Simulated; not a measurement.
GdSe:

```
Gd Se
1.0
     0.00000    2.88550    2.88550
     2.88550    0.00000    2.88550
     2.88550    2.88550    0.00000
Gd Se
1 1
Direct
  0.00000 0.00000 0.00000
  0.50000 0.50000 0.50000
```

Alike in all runs: program unnamed; functional PBEsol; potentials or basis built-in PAW; cutoff 420 eV (not typed: the program's choice for these potentials); k mesh 8 × 8 × 8; occupations fermi-dirac, width 0.05 eV.

Starts and where they ended:

| start | free energy over the lowest (meV/atom) | net moment (μB) | site or absolute moments (μB) | gap |
| --- | --- | --- | --- | --- |
| collinear spin, ferromagnetic start of up to 7 μB | 0.0 | 6.75 | Gd +6.75; Se -0.03 | none (metal or under the smearing width) |
| collinear spin, random start of up to 8.37 μB | 0.0 | 6.75 | Gd +6.75; Se -0.03 | none (metal or under the smearing width) |
| no spin polarisation | 3482.9 | - | - | none (metal or under the smearing width) |
| collinear spin, ferromagnetic start of up to 8.5 μB | 0.0 | 6.75 | Gd +6.75; Se -0.03 | none (metal or under the smearing width) |

Allowing spin polarisation gains 3483 meV/atom. A still lower state may exist.

Caveats: without U or exact exchange the f levels are misplaced, which can close gaps and shift moments and volumes; spin-orbit coupling is left out, which moves the levels of the heavy elements (some runs); a cell with one magnetic atom can't hold antiferromagnetic order, which such compounds often take (some runs).

Cost: 4 timed runs behind this (PBEsol single point; inputs of 2 atoms) took 1.6 to 4 s of wall time each, on 2 threads of Arm Neoverse V2. Launch command: `dft run input.yaml --threads 2 --pin off --max-ram 5632MiB --backend cpu --events-out ev --progress --plain --runs-dir out`. The hosts were shared with other jobs. The program was a development build.
